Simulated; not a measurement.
Method: DFT PBE, scalar-relativistic, plane waves, PAW. Settings: cutoff 420 eV, Γ-centred meshes spaced at most about 0.3 Å⁻¹, and about 0.25 Å⁻¹ or finer for metals (2π included), Gaussian smearing. No spin polarisation.

Temperature and zero-point effects are left out.

Problem. Which of these relaxed structures of SrSi6 is the lowest in energy?
A.

```
CELL_PARAMETERS angstrom
6.82712 0.00000 0.00000
-3.41356 5.91246 0.00000
0.00000 0.00000 5.00794
ATOMIC_POSITIONS crystal
Sr 0.00000 0.00000 0.00000
Si 0.33204 0.00000 0.50000
Si 0.66796 0.00000 0.50000
Si 0.00000 0.33204 0.50000
Si 0.00000 0.66796 0.50000
Si 0.66796 0.66796 0.50000
Si 0.33204 0.33204 0.50000
```

B.

```
CELL_PARAMETERS angstrom
2.23884 -5.15825 0.00000
2.23884 5.15825 0.00000
0.00000 0.00000 11.76674
ATOMIC_POSITIONS crystal
Sr 0.27374 0.72626 0.25000
Sr 0.72626 0.27374 0.75000
Si 0.97762 0.02238 0.10073
Si 0.02238 0.97762 0.89927
Si 0.75351 0.24649 0.46196
Si 0.24649 0.75351 0.53804
Si 0.24649 0.75351 0.96196
Si 0.75351 0.24649 0.03804
Si 0.44139 0.55861 0.64788
Si 0.55861 0.44139 0.35212
Si 0.55861 0.44139 0.14788
Si 0.44139 0.55861 0.85212
Si 0.97762 0.02238 0.39927
Si 0.02238 0.97762 0.60073
```

C.

```
CELL_PARAMETERS angstrom
0.00000 5.01466 5.01466
5.01466 0.00000 5.01466
5.01466 5.01466 0.00000
ATOMIC_POSITIONS crystal
Sr 0.50000 0.50000 0.50000
Si 0.82687 0.17313 0.17313
Si 0.17313 0.82687 0.82687
Si 0.17313 0.82687 0.17313
Si 0.82687 0.17313 0.82687
Si 0.17313 0.17313 0.82687
Si 0.82687 0.82687 0.17313
```

Solution. B. The next of these, A, lies 0.34 eV/atom higher. Forms: B Cmcm; A P6/mmm; C Fm-3m. Counting Si atoms around Sr (those within 1.25 times the shortest such distance or 1.15 times the sum of covalent radii): B has Sr 18; A has Sr 12; C has Sr 6. B holds Si–Si bonds in all directions (shortest 2.39 Å); A holds Si–Si nets (shortest 2.27 Å); C holds Si–Si units of three or more atoms (shortest 2.46 Å). Origin: A and C, invented; B, reached from a Materials Project cell.

Cells relaxed within their symmetry can be saddle points. Some candidate types were left out of the draw beforehand, so a known form may be missing.
